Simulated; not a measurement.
This input for LaAs2 was spoiled on purpose:

```yaml
crystal:
  lattice:
    - [4.249130196, 0.0, -0.0151077416]
    - [0.0, 6.9729086576, 0.0]
    - [-3.1024501513, 0.0, 10.3160345067]
  atoms:
    - { symbol: as, position: [0.464684494, 0.3501829389, 0.1722794353] }
    - { symbol: As, position: [0.535315506, 0.8501829389, 0.3277205647] }
    - { symbol: As, position: [0.535315506, 0.6498170611, 0.8277205647] }
    - { symbol: As, position: [0.464684494, 0.1498170611, 0.6722794353] }
    - { symbol: As, position: [0.2786681573, 0.6229008305, 0.449769108] }
    - { symbol: As, position: [0.7213318427, 0.1229008305, 0.050230892] }
    - { symbol: As, position: [0.7213318427, 0.3770991695, 0.550230892] }
    - { symbol: As, position: [0.2786681573, 0.8770991695, 0.949769108] }
    - { symbol: La, position: [0.9095979722, 0.6833271268, 0.138127715] }
    - { symbol: La, position: [0.0904020278, 0.1833271268, 0.361872285] }
    - { symbol: La, position: [0.0904020278, 0.3166728732, 0.861872285] }
    - { symbol: La, position: [0.9095979722, 0.8166728732, 0.638127715] }
basis:
  ecutwfc: 420
  ecutrho_ratio: 4
kpoints:
  mp_grid: { grid: [6, 4, 4] }
hamiltonian:
  xc: pbe
scf:
  occupations: { method: gaussian, width: 0.05 }
  max_iter: 80
output:
  forces: true
  stress: true
```

Launched as:
```sh
dft run input.yaml --threads 4 --pin off --max-ram 8192MiB --backend cpu --events-out ev --progress --plain --runs-dir out
```

Q: What is wrong with it?

A: An unknown element. Against the sound input: crystal.atoms[0].symbol: "As" → "as" (the cap on iterations is only a precaution).

What the program printed:

```
Error: YAML parse error: error: line 7 column 17: `as` is not an element symbol (H … Og, case-exact)
```

The input was refused before any iteration. It ran for 0.02 s on 4 threads of Arm Neoverse V2, on a shared host, peak memory 0.019 GiB. The run before the change (PBE, 420 eV, 6×4×4 mesh) gave:

```tsv
run	P (GPa)	gap on the mesh (eV)	cell moment (μB)	largest force component (eV/Å)
sound	0.0	0.16	–	0.006
```

The chain of runs began from a structure of the Materials Project database, expanded in volume; all values here are this work's own. Such entries can be computed or ordered models and not known phases.
